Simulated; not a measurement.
**135Ba NMR of the central transition in BaReH₉**

Cell: a computed structure from the Materials Project (it need not be an observed phase).

Space group Cmcm (No. 63); a = 5.6287, b = 8.4744, c = 9.7818 Å.

| site | Wyckoff | site symmetry | x | y | z |
| --- | --- | --- | --- | --- | --- |
| Ba | 4a | 2/m.. | 0.0000 | 0.0000 | 0.0000 |
| Re | 4c | m2m | 0.5000 | 0.1133 | 0.2500 |
| H5 | 8f | m.. | 0.5000 | 0.9655 | 0.1301 |
| H9 | 16h | 1 | 0.6832 | 0.1854 | 0.3755 |
| H17 | 8g | ..m | 0.7528 | 0.0076 | 0.2500 |
| H21 | 4c | m2m | 0.5000 | 0.3116 | 0.2500 |

One atom of each set is listed; the run and its k-mesh use a cell of 22 atoms with edges of 5.09, 5.09, 9.78 Å.

All values are calculated (DFT, LDA, plane waves and PAW, scalar-relativistic, 420 eV cutoff, Γ-centred 6×6×3 k-points, Fermi–Dirac smearing 0.02 eV), not measured.

135Ba has I = 3/2 and Q = 153.0 mb (Pyykkö 2018); at 23.5 T its Larmor frequency is ν₀ = 100.1 MHz (from the bare nuclear moment; shielding lowers the observed one by a per cent or two). Only the quadrupole interaction is simulated: positions count from each site's isotropic chemical shift, and shift anisotropy, dipolar and J coupling are left out.

Question: What does the 135Ba spectrum (static powder) show for each site?

Answer: 

| site | first shell | C_Q (MHz) | η | P_Q (MHz) | δ_QIS (ppm) | breadth (kHz) |
| --- | --- | --- | --- | --- | --- | --- |
| Ba | 18 H at 2.67–3.11 Å | 31.3 | 0.08 | 31.3 | -2444 | 1356 |

δ_QIS = −(ν_Q²/30ν₀²)[I(I+1) − 3/4](1 + η²/3) × 10⁶ ppm with ν_Q = 3|C_Q|/[2I(2I−1)]; it falls as 1/B₀² in ppm, and the breadth as 1/B₀ in kHz.

With ν_Q/ν₀ up to 0.16, terms beyond second order are no longer negligible.

The largest force is 0.3 eV/Å, so the atoms aren't at the calculated equilibrium and relaxing them would move these values. Without spin–orbit coupling (the program notes it for Ba) the gradients can shift by some per cent, and by up to a factor of two, as the program warns.

Timing: the run behind this (22 atoms in its input) took 27 s of wall time on one thread of Arm Neoverse V2. Launch command: `dft run input.yaml --threads 1 --pin off --max-ram 2560MiB --backend cpu --events-out ev --progress --plain --runs-dir out`. The host was shared, so the time is rough. The program was a development build.
